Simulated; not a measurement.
# What a change of settings does: YSb

First run: DFT, PBE, norm-conserving pseudopotentials, the program's default files, scalar-relativistic.

Command: `dft run input.yaml --threads 1 --pin off --max-ram 2048MiB --backend cpu --events-out ev --progress --plain --runs-dir out` It took 37 s on 1 thread of Arm Neoverse V1, on a shared host, peak memory 0.41 GiB.

```yaml
crystal:
  lattice:
    - [0.0, 3.095, 3.095]
    - [3.095, 0.0, 3.095]
    - [3.095, 3.095, 0.0]
  atoms:
    - { symbol: "Y", position: [0.395, 0.395, 0.605] }
    - { symbol: Sb, position: [0.105, 0.105, -0.105] }
kpoints:
  mp_grid: { grid: [8, 8, 8] }
scf:
  occupations: { method: fermi_dirac, width: 0.05 }
hamiltonian:
  xc: pbe
  pseudopotentials: { kind: nc }
output:
  forces: true
  stress: true
  eigenvalues: true
  populations: true
```

The cell is entry 1537612 of the Crystallography Open Database, unrelaxed; the entry departs somewhat from later or room-temperature determinations.

This run: one bond, the shortest of the undistorted cell, set to 1.795 Å.

It converges in 8 SCF iterations at a pressure of 77.5 GPa, largest force 52.195 eV/Å, cutoff 1088 eV.

The input is then changed:

```diff
   populations: true
+basis:
+  xc_grid: 1
```

Q: What does the second run give?

A: It converges in 8 SCF iterations at a pressure of 77.5 GPa, largest force 52.195 eV/Å, cutoff 1088 eV, free energy 0.0 meV/atom against the first run's. Results part of its log:
```
SCF 1 converged in 8 iterations: F = -3676.177066 eV  dr2 = 5.02e-8
SCF converged after 8 iterations
Free energy (F): -3676.177066 eV
Harris-Foulkes:  -3676.177066 eV  (|F-HF|=1.90e-9)
Internal energy: -3676.168308 eV  (E = F + TS)
E sigma→0 (E₀):  -3676.172687 eV
Entropy (-TS):   -0.008758 eV (-4.379 meV/atom)
Fermi energy:    10.579610 eV
--- Per-component energies (eV) ---
  E_band       = -294.405020
  E_kinetic    = 1930.872989
  E_local      = -2405.630428  (includes V_loc(G=0)·N_el)
  E_nonlocal   = -1245.827846
  E_hartree    = 1012.605879
  E_xc         = -932.231319
  E_vxc        = -599.034822  (∫ρ·V_xc dr)
  E_ewald      = -2035.957583
  E_smearing   = -0.008758  (= −TS)
  E_closure    = -0.000000  (closes the sum)
  Σ components = -3676.177066   (vs F -3676.177066, Δ=0.00e0)
--- Forces (eV/Å), atoms counted from 1 ---
  atom   1  Y      0.00000000     0.00000000    52.19534871
  atom   2  Sb     0.00000000    -0.00000000   -52.19536376
  max |Σ_I F_I| component: 1.51e-5 eV/Å
--- Stress (GPa, compression-positive) ---
       -5.919760       0.000000       0.000000
        0.000000      -5.919760       0.000000
        0.000000       0.000000     244.302154
  P = ⅓ Tr σ = 77.4875 GPa (774.875 kbar)
--- Band table (eV; the first three rows and the last of 59) ---
  k-point 0: bands = ["-33.8462", "-21.5189", "-20.4591", "-20.4591", "-19.3558", "-19.3465", "-13.0720", "-12.6367", "-12.6367", "0.8630", "7.6569", "7.6569", "10.3095", "11.2931", "11.9937", "13.0871", "15.4362"]
  k-point 1: bands = ["-33.8456", "-21.5164", "-20.4577", "-20.4575", "-19.3557", "-19.3463", "-13.0867", "-12.6492", "-12.6430", "1.0176", "7.4737", "7.7213", "10.1791", "11.2601", "11.8535", "12.9432", "15.6556"]
  k-point 2: bands = ["-33.8442", "-21.5103", "-20.4544", "-20.4537", "-19.3556", "-19.3458", "-13.1236", "-12.6774", "-12.6580", "1.4257", "6.9763", "7.8560", "10.0186", "11.2341", "11.7521", "12.6636", "15.2880"]
  k-point 58: bands = ["-33.8405", "-21.4821", "-20.4376", "-20.4376", "-19.3524", "-19.3487", "-13.2814", "-12.7330", "-12.7330", "2.3671", "8.5399", "8.9028", "8.9028", "9.6770", "12.0580", "12.6558", "12.6558"]
--- Löwdin populations: 2 sites ---
  site symbol       q [e]
     0      Y     11.0867
     1     Sb     14.7518
  spilling = 0.006213 (of n_electrons = 26.000000)
```
